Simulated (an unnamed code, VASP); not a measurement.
**SrTe in VASP and in the unnamed code**

```
Sr Te
1.0
     4.08792    0.01022    0.00000
     0.01022    4.08792    0.00000
     0.00000    0.00000    4.08792
Sr Te
1 1
Direct
  0.00000 0.00000 0.00000
  0.50000 0.50000 0.50000
```

Change from the starting cell: strain +0.0050 x Voigt [0, 0, 0, 0, 0, 1], atoms carried along.

Alike in both runs: task single point; functional PBEsol; k mesh 8 × 8 × 8; occupations gaussian, width 0.03 eV; no spin polarisation.

```csv
,VASP,unnamed code
version,VASP 6.6.1,unnamed code
potentials or method,"VASP PAW PBE potentials, release 64 (Sr_sv, Te)","scalar-relativistic, plane waves, PAW"
plane-wave cutoff (eV),520,420
valence electrons in the cell,16,26
```

The unnamed code gave:

| Item | Value |
| --- | --- |
| gap on the k mesh at the Fermi level (eV) | 0.40 |
| least direct gap on the mesh (eV) | 0.40 |
| pressure (GPa) | -1.9 |

Question: Estimate VASP's values.

Answer: gap on the k mesh at the Fermi level (eV): 0.38; least direct gap on the mesh (eV): 0.38; pressure (GPa): -1.8.

With one functional, cell and mesh, what is left measures potentials, basis and numerics. The two sets of potentials don't hold the same shells in valence.

Caveats: the PAW data sets were made with another functional, which shifts forces and pressure a little (VASP); spin-orbit coupling is left out, which moves the levels of the heavy elements. A k mesh can miss the band edges.
